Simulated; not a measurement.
## K$_{3}$IO: frozen-core PAW against all-electron methods

```
K I O
1.0
     5.28300    0.00000    0.00000
     0.00000    5.28300    0.00000
     0.00000    0.00000    5.28300
K I O
3 1 1
Direct
  0.50000 0.00000 0.00000
  0.00000 0.50000 0.00000
  0.00000 0.00000 0.50000
  0.50000 0.50000 0.50000
  0.00000 0.00000 0.00000
```

Atoms are numbered in the order listed.

Conventional cell: a = 5.283 Å, b = 5.283 Å, c = 5.283 Å, α = 90.00°, β = 90.00°, γ = 90.00°. K (atom 1) has 2 O at 2.64 Å as nearest neighbours. I (atom 4) has 12 K at 3.74 Å as nearest neighbours. Around O (atom 5) lie 6 K at 2.64 Å.

The cell is COD entry 8103885, as deposited and not checked against the literature; nothing was relaxed.

Spin–orbit coupling is left out, though it moves levels of the heavy atoms by tenths of an eV or more.

All numbers are computed: DFT, PBE, PAW with the program's default frozen-core files, scalar-relativistic; DFT, PBE, all-electron LAPW, scalar-relativistic.

For PAW: a Γ-centred 5×5×5 k mesh, Fermi–Dirac smearing of 0.02 eV, cutoff 420 eV, no spin polarisation. LAPW targets a basis error of 1 meV/atom. The runs share mesh, smearing and spin set-up. Plane-wave (PAW) pressures include the program's estimate of the Pulay term.

Stress and pressure are positive in compression.

Levels count from the top of the valence band.

PAW results:

| quantity | PAW |
| --- | --- |
| pressure (GPa) | 1.09 |
| band gap (eV) | 1.144 |
| highest filled level at R (eV) | -0.951 |
| lowest empty level at R (eV) | 3.287 |
| highest filled level at M (eV) | -0.197 |
| lowest empty level at M (eV) | 3.252 |
| highest filled level at Γ (eV) | 0.000 |
| lowest empty level at Γ (eV) | 1.144 |

Question: What does LAPW (all electrons) give for the same quantities?

Answer: 
```json
{"quantity": "pressure (GPa)", "LAPW": "1.09"}
{"quantity": "band gap (eV)", "LAPW": "1.144"}
{"quantity": "highest filled level at R (eV)", "LAPW": "-0.951"}
{"quantity": "lowest empty level at R (eV)", "LAPW": "3.287"}
{"quantity": "highest filled level at M (eV)", "LAPW": "-0.197"}
{"quantity": "lowest empty level at M (eV)", "LAPW": "3.252"}
{"quantity": "highest filled level at Γ (eV)", "LAPW": "0.000"}
{"quantity": "lowest empty level at Γ (eV)", "LAPW": "1.144"}
```

Cost: of two timed runs behind this (inputs of 5 atoms), the shorter took 14 s of wall time and the longer 33 s, on 2 threads (processor not recorded). The program was a development build.
